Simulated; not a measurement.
**YbAl3 under changes of volume**

One of the cells (19.767 Å³/atom); the others are scaled copies at fixed shape and fractional positions:

```
Yb Al
1.0
     4.29210    0.00000    0.00000
     0.00000    4.29210    0.00000
     0.00000    0.00000    4.29210
Yb Al
1 3
Direct
  0.00000 0.00000 0.00000
  0.50000 0.00000 0.50000
  0.50000 0.50000 0.00000
  0.00000 0.50000 0.50000
```

The cell comes from a database or a generator and needn't be the stable form of this composition.

| Property | Result |
| --- | --- |
| Program | unnamed code |
| Functional | PBEsol |
| Potentials or basis | built-in PAW |
| Cutoff | 420 eV (not typed: the program's choice for these potentials) |
| k mesh | 6 × 6 × 6 |
| Occupations | fermi-dirac, width 0.05 eV |
| Spin | collinear spin, ferromagnetic start |
| Starting moments | [1.0, 0.0, 0.0, 0.0] μB |

```tsv
volume (Å³/atom)	energy over the lowest point (meV/atom)	pressure (GPa)
18.581	0.00	-1.2
18.977	4.75	-2.6
19.372	12.81	-3.9
19.767	?	?
20.163	37.43	-6.0
20.558	53.36	-6.9
20.953	71.34	-7.7
```

Problem. What does the run at 19.767 Å³/atom give?

Solution. Energy over the lowest point 23.81 meV/atom; pressure -5.0 GPa.

Worked out: A Birch-Murnaghan fit of order 3 (a polynomial in V^(-2/3)) to the other rows has its minimum at 18.28 Å³/atom, just outside them, with B0 = V·E''(V) = 76 GPa and B' = 4.5. It gives 23.80 meV/atom at 19.767 Å³/atom, against the run's 23.81, and -dE/dV = -5.0 GPa, against -5.0.

Energies are extrapolated to zero smearing.

Caveats: without U or exact exchange the f levels are misplaced, which can close gaps and shift moments and volumes; the PAW data sets come from PBE, with cores solved anew for the run's functional, which leaves a small shift of forces and pressure; the starting moments weren't kept.

Cost: 7 timed runs behind this (PBEsol single point; inputs of 4 atoms) took 3.6 to 5.3 s of wall time each (median 4.7 s), on one thread of Intel Xeon at 2.3 GHz. Launch command: `dft run input.yaml --threads 1 --pin off --max-ram 3584MiB --backend cpu --events-out ev --progress --plain --runs-dir out`. The hosts were shared with other jobs. The program was a development build.
